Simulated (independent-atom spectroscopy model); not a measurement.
Simulated survey. Each area is atoms × Dirac-Hartree-Slater cross section × dipole angular factor (unpolarised light) × TPP-2M mean free path, with flat transmission and tabulated elemental binding energies, so there are no chemical shifts. The TPP-2M gap parameter is set to 0, which shortens the paths if the solid is an insulator. At this photon energy non-dipole terms are ignored and TPP-2M is extrapolated. Listed are full shells bound by more than 14 eV, with kinetic energy above 150 eV and area above 1 % of the strongest (a doublet is listed only if both partners pass the cuts on binding and kinetic energy, and then whole if its stronger partner passes 1 %); Auger lines and the 2s levels of N, O and F are left out, and shallow levels are bands in real solids. Conditions: photon energy 9251.7 eV, 54.7° between source and analyser; density 3.113 g/cm³.

Task: Which composition gives this spectrum?

```csv
binding energy (eV),relative intensity
141.2,7.8
146.2,4.4
162.5,1.1
163.6,0.60
204.7,13.6
230.9,8.6
1323.6,50.8
1359.1,28.1
1527.0,77.1
2472.0,100.0
```

In this model the signal per atom, relative to the largest, is 0.964 for the peak at 1527.0, 1.00 for the peak at 2472.0.

A. As₄S₃
B. AsS₂
C. As₄S₅
D. As₂S

Result: C. Assignments: 141.2 As 3p3/2, 146.2 As 3p1/2, 162.5 S 2p3/2, 163.6 S 2p1/2, 204.7 As 3s, 230.9 S 2s, 1323.6 As 2p3/2, 1359.1 As 2p1/2, 1527.0 As 2s, 2472.0 S 1s. Intensity over signal per atom gives As 77.1/0.964 ≈ 80, S 100.0/1.00 ≈ 100, in the ratio 4 : 5.
